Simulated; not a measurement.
## GaN (P6_3mc), generalised stacking fault

Method: DFT r2SCAN, scalar-relativistic, plane waves, PAW. Settings: plane waves to 500 eV, k-mesh 10×10×3 (Γ-centred), Gaussian smearing 0.05 eV. No spin polarisation. Energies are free energies at this smearing, counted from the undisturbed cell; pressure is positive in compression.

The undisturbed cell (relaxed at this level):

```
Ga N
1.0
    -3.18310    0.00000    0.00000
    -1.59155   -2.75664    0.00000
     0.00000    0.00000   10.36719
Ga N
4 4
Direct
  0.33333 0.33333 0.15581
  0.33333 0.33333 0.65581
  0.66667 0.66667 0.90581
  0.66667 0.66667 0.40581
  0.33333 0.33333 0.84419
  0.33333 0.33333 0.34419
  0.66667 0.66667 0.09419
  0.66667 0.66667 0.59419
```

The cut lies on the cell's a–b face, a (0 0 1) plane (indices in the standard cell, whose axes needn't be the Cartesian ones shown) of area 8.77 Å², between layers 1.95 Å apart. Vector c is tilted by f times 1·a + 0·b (length 3.183 Å) with the atoms' Cartesian places fixed: one unrelaxed fault a cell.

```csv
f,γ (mJ/m²),"shear traction, the slope of γ along the slip (GPa)",gap on the mesh (eV)
0.0000,0,0.0,2.35
0.1000,179,11.3,2.23
0.2000,714,21.9,2.03
0.3000,1512,26.7,1.79
0.4000,2281,19.3,1.57
0.5000,2609,0.0,1.49
```

By symmetry 0.6000 repeats 0.4000, 0.8000 repeats 0.2000 in energy, with the opposite slope along the path.

Run times: 6 of the runs behind this (r2SCAN single point; inputs of 8 atoms) took 13 s to 1.7 min of wall time each (median 71 s), on 2 threads of Arm Neoverse V2. Launch command: `dft run input.yaml --threads 2 --pin off --max-ram 5120MiB --backend cpu --events-out ev --progress --plain --runs-dir out`. The hosts were shared with other jobs. The program was a development build.
